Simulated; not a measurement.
Na2S with an Na vacancy — gradients around a point defect

Defect: an Na vacancy, cell charge -1, 23 atoms; a supercell of Na2S (antifluorite type, Fm-3m) built from a Materials Project structure (computed, not necessarily an observed phase), with all atoms left at the host's positions.

```cif
data_Na15S8
_symmetry_space_group_name_H-M 'F-43m'
_symmetry_Int_Tables_number 216
_cell_length_a 12.9966
_cell_length_b 12.9966
_cell_length_c 12.9966
_cell_angle_alpha 90.000
_cell_angle_beta 90.000
_cell_angle_gamma 90.000
loop_
_atom_site_label
_atom_site_type_symbol
_atom_site_symmetry_multiplicity
_atom_site_Wyckoff_symbol
_atom_site_fract_x
_atom_site_fract_y
_atom_site_fract_z
Na1 Na 24 g 0.7500 0.0000 0.7500
Na7 Na 4 b 0.0000 0.5000 0.0000
Na8 Na 4 d 0.7500 0.7500 0.7500
Na9 Na 24 f 0.0000 0.7500 0.0000
Na15 Na 4 c 0.2500 0.2500 0.2500
S16 S 16 e 0.3750 0.1250 0.3750
S19 S 16 e 0.8750 0.8750 0.6250
```

One atom of each set is listed; the run and its k-mesh use a cell of 23 atoms with edges of 9.19, 9.19, 9.19 Å.

The vacancy sits at fractional position (0.5000, 0.0000, 0.5000).

All values are calculated (DFT, PBE, plane waves and PAW, scalar-relativistic, 420 eV cutoff, Γ-centred 3×3×3 k-points, Fermi–Dirac smearing 0.01 eV, cell charge -1), not measured.

V_zz is the principal component of the electric field gradient with the largest magnitude, η = (V_xx − V_yy)/V_zz and C_Q = eQV_zz/h.

Moments used: Q(33S) = -69.40 mb; Q(23Na) = 104.0 mb.

(1) What gradients do the nuclei at and around the defect feel?

Answers

(1) The run is not spin-polarised.

```tsv
site	atoms alike	distance (Å)	to the next image (Å)	V_zz (10²¹ V/m²)	η	C_Q (MHz)
S16	4	2.81	7.08	-2.65	0.00	4.44
Na9	6	3.25	7.27	0.18	0.24	0.465
Na1	6	4.59	4.59	0.18	0.37	0.442
S19	4	5.39	5.39	0.76	0.00	-1.28
Na8	1	5.63	5.63	0.00	–	0
Na15	1	5.63	5.63	0.00	–	0
Na7	1	6.50	6.50	0.00	–	0
```

In the pure host every site is cubic and has no gradient, so all of these come from the defect and its images.

The defect repeats with the cell of 23 atoms, so it feels its images. Na1, S19, Na8, Na15 and Na7 lie about as near to a second image as to the first, so V_zz and η there (zeros too) aren't those beside a lone defect. A uniform background compensates the cell's charge. The neighbours have not yet relaxed around the defect (largest force 0.47 eV/Å), and relaxing can change the values around it severalfold.

Hardware: 1 thread of Arm Neoverse V1 (aarch64; 8 cores open to the job, memory cap 3.0 GiB, no GPU), a shared host with a load of 0.2 a core. Wall time 35 s, CPU time 35 s, peak memory 0.78 GiB.
